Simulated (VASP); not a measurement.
Here is a VASP 6.6.1 calculation.

Contents of INCAR:

```
ALGO     = Normal         # electronic algorithm
EDIFF    = 1E-8           # SCF threshold, eV
ENCUT    = 520            # plane-wave cutoff, eV
GGA      = PE             # functional
ISIF     = 2              # what is computed and relaxed
ISMEAR   = -1             # smearing method
LASPH    = True           # aspherical terms in the spheres
LCHARG   = False          # write CHGCAR
LEFG     = True         
LREAL    = False          # projectors in reciprocal space
LWAVE    = False          # write WAVECAR
NBANDS   = 16             # bands
NELM     = 100            # most SCF steps
PREC     = Accurate       # precision mode
SIGMA    = 0.02           # smearing width, eV
```

Contents of KPOINTS:

```
k-points
0
Gamma
  8 8 8
```

Contents of POSCAR:

```
AgI
1.0
    0.0000000000      3.0335000000      3.0335000000
    3.0335000000      0.0000000000      3.0335000000
    3.0335000000      3.0335000000      0.0000000000
Ag I
1 1
Direct
    0.0000000000      0.0000000000      0.0000000000
    0.5000000000      0.5000000000      0.5000000000
```

Potentials or basis: VASP PAW PBE potentials, release 64 (Ag, I).

The run is started by

```bash
$ cat potpaw_PBE.64/Ag/POTCAR potpaw_PBE.64/I/POTCAR > POTCAR
$ mpirun -np 1 vasp_std > vasp.out
```

(1) Predict the pressure.

(2) Estimate the band gap on the k mesh.

Answers

(1) 1.7 GPa.

(2) 0.60 eV, indirect (least direct gap 2.44 eV).

Caveat: spin-orbit coupling is left out, which moves the levels of the heavy elements.

Cost: the VASP run behind this (2 atoms in its input) took 14 s of wall time on one MPI rank of AMD EPYC 9R45 (Zen 5). The host was shared with other jobs, which can slow a run.
